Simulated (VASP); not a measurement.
The system is Na2Te.

```xyz
3
Lattice="0.0000 3.6570 3.6570 3.6570 0.0000 3.6570 3.6570 3.6570 0.0000" Properties=species:S:1:pos:R:3 pbc="T T T"
Te    0.0000    0.0000    0.0000
Na    5.4855    5.4855    5.4855
Na    1.8285    1.8285    1.8285
```

```yaml
Program: VASP 6.6.1
Task: single point
Functional: PBE
Potentials_or_basis: VASP PAW PBE potentials, release 64 (Te, Na_pv)
Cutoff: 520 eV
k_mesh: 6 × 6 × 6
Occupations: fermi-dirac, width 0.05 eV
Spin: no spin polarisation
```

On this cell: pressure 0.2 GPa; largest force zero by symmetry; band gap on the k mesh 2.05 eV, direct.

The same run follows on a disturbed copy (atoms moved at random, drawn with an rms of 0.05 Å):

```xyz
3
Lattice="0.0000 3.6570 3.6570 3.6570 0.0000 3.6570 3.6570 3.6570 0.0000" Properties=species:S:1:pos:R:3 pbc="T T T"
Te    0.0102   -0.0340   -0.0139
Na    5.4848    5.4696    5.4569
Na    1.7825    1.8122    1.7836
```

Problem. What does the disturbed cell give?

Solution. The energy moves by +1.1 meV/atom; pressure 0.2 GPa; largest force 0.094 eV/Å; band gap on the k mesh 2.03 eV, direct.

Forces on the atoms (eV/Å):
```
Te  -0.073  0.034 -0.048
Na  -0.007 -0.021  0.010
Na   0.080 -0.014  0.038
```

Stress tensor (GPa, compression positive):
```
0.19 0.03 0.01
0.03 0.19 0.10
0.01 0.10 0.19
```

Caveats: spin-orbit coupling is left out, which moves the levels of the heavy elements.

Of two timed runs behind this (PBE single point; inputs of 3 atoms), the shorter needed 20 s of wall time and the longer 75 s, on one MPI rank of Intel Xeon 6975P-C (Granite Rapids). Launch command: `mpirun -np 1 vasp_std > vasp.out`. The hosts were shared with other jobs, which can slow a run.
